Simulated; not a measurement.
Free-standing chains of the atoms of SnSb, named by their start (strip: triangular double chain, ladder: square double chain); atoms and period are relaxed, and energies count from relaxed bulk SnSb (Fm-3m, 29.65 Å³/atom, gap on the mesh 0.00 eV).

Theory: DFT PBE, scalar-relativistic, plane waves, PAW.

Cutoff 420 eV, Gaussian smearing of 0.05 eV, energies at zero smearing, symmetry of each start kept, collinear spin where a moment is listed.

```csv
start,atoms,k mesh,excess energy (eV per host atom),period (Å),gap on the mesh (eV),highest filled level or Fermi level under vacuum (eV),size of the moment (μB per cell)
linear chain,2,1×1×12,1.118,5.475,0,4.86,0.17
dimerised chain,2,1×1×12,1.118,5.478,0,4.86,0.17
zigzag chain,2,1×1×13,0.844,4.401,0,-,0.23
ladder chain,4,1×1×12,0.529,5.466,0.45,4.85,0.00
strip chain,2,1×1×22,0.681,2.998,0,-,0.00
```

Spin-orbit coupling is left out, which matters for the bands of heavy elements.

Each run keeps its start's symmetry and one magnetic start, so lower states can exist. Rows stand on unlike meshes and boxes, so starts that end alike can differ by a few hundredths of an eV per atom.

Cost: 5 runs of about 16 core-minutes in all, on Arm Neoverse V1 (shared hosts).